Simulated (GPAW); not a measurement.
The system is Ti3Sn.

```
CELL_PARAMETERS angstrom
0.00000 3.30520 3.30520
3.30520 0.00000 3.30520
3.30520 3.30520 0.00000
ATOMIC_POSITIONS crystal
Sn 0.50000 0.50000 0.50000
Ti 0.00000 0.00000 0.00000
Ti 0.25000 0.25000 0.25000
Ti 0.75000 0.75000 0.75000
```

Measurements of this composition are mostly on another form, of space group No. 194.

Base run:

* Program: GPAW 26.7.0
* Functional: PBEsol
* Potentials or basis: PAW data sets generated in the run's folder for this functional
* Cutoff: 600 eV
* Basis: pw
* k mesh: 7 × 7 × 7
* Occupations: fermi-dirac, width 0.05 eV
* Spin: no spin polarisation

Its results: pressure -5.6 GPa.

The run is repeated on the same cell with these changes: functional from PBEsol to LDA; potentials or basis from PAW data sets generated in the run's folder for this functional to the program's PAW data sets (release 1.2.1) made for this functional. What comes out?

Pressure -9.5 GPa.

Wall-clock times with 4 atoms in the input: LDA band structure, 2.4 min; PBEsol band structure, 2.5 min. They ran on one thread of Arm Neoverse V2. This isn't a like-for-like benchmark. The hosts were shared, so the times are rough.
